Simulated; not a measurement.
# TaCo$_{3}$: levels along high-symmetry lines

```
CELL_PARAMETERS angstrom
3.67000 0.00000 0.00000
0.00000 3.67000 0.00000
0.00000 0.00000 3.67000
ATOMIC_POSITIONS crystal
Ta 0.00000 0.00000 0.00000
Co 0.00000 0.50000 0.50000
Co 0.50000 0.00000 0.50000
Co 0.50000 0.50000 0.00000
```

Atom numbers follow the list: Ta1, Co2, Co3, Co4.

The cell comes from COD entry 1525075, which wasn't checked; take it as a given geometry.

No spin–orbit coupling, which matters for the heavy atoms here.

All numbers below come from DFT, PBE, all-electron LAPW, scalar-relativistic.

Sampling and basis: a Γ-centred 9×9×9 k mesh, Fermi–Dirac smearing of 0.08 eV, basis error target 0.5 meV/atom, spin-polarised from start moments Co2 2, Co3 2, Co4 2 μB (the moments died away, and the run ended non-magnetic).

Points in fractions of the reciprocal vectors of this cell: Γ (0, 0, 0), X (0, 0.5, 0), M (0.5, 0.5, 0), R (0.5, 0.5, 0.5). The path joins them by straight lines in the order Γ–X–M–Γ–R–X–R–M; legs that retrace an earlier one aren't tabulated. Energies are in eV from the Fermi level.

(1) List the levels at M between -20 and 10 eV.

(2) List the levels at R between -20 and 10 eV.

(3) List the levels at X between -20 and 10 eV.

(4) What is the band gap?

## Answers

(1) -19.61 (×2), -19.61 (×4), -19.59, -4.38, -3.88, -3.33 (×2), -2.32 (×2), -2.29, -2.05 (×2), -1.99, -1.97, -1.83, -1.02, -0.88 (×2), -0.65, -0.44, 1.53 (×2), 1.79 (×2), 2.62, 4.82, 5.87.

(2) -19.61 (×3), -19.60 (×3), -19.59, -4.82 (×3), -4.05, -1.66 (×3), -1.38 (×3), -1.34 (×2), -0.26, 0.28 (×3), 0.60 (×3), 1.98 (×3), 3.90 (×2), 7.52.

(3) -19.61, -19.61 (×5), -19.59, -6.13, -5.24, -3.82, -2.91, -2.71, -2.50, -2.34 (×2), -2.10 (×2), -1.18, -0.82, -0.73 (×2), -0.70, -0.08, 0.49, 0.82 (×2), 1.71, 2.57, 4.06, 8.49 (×2), 9.25.

(4) none: bands cross the Fermi level, a metal.

Cost: the run behind this (4 atoms in its input) took 3.8 min of wall time on one thread (processor not recorded). The program was a development build.
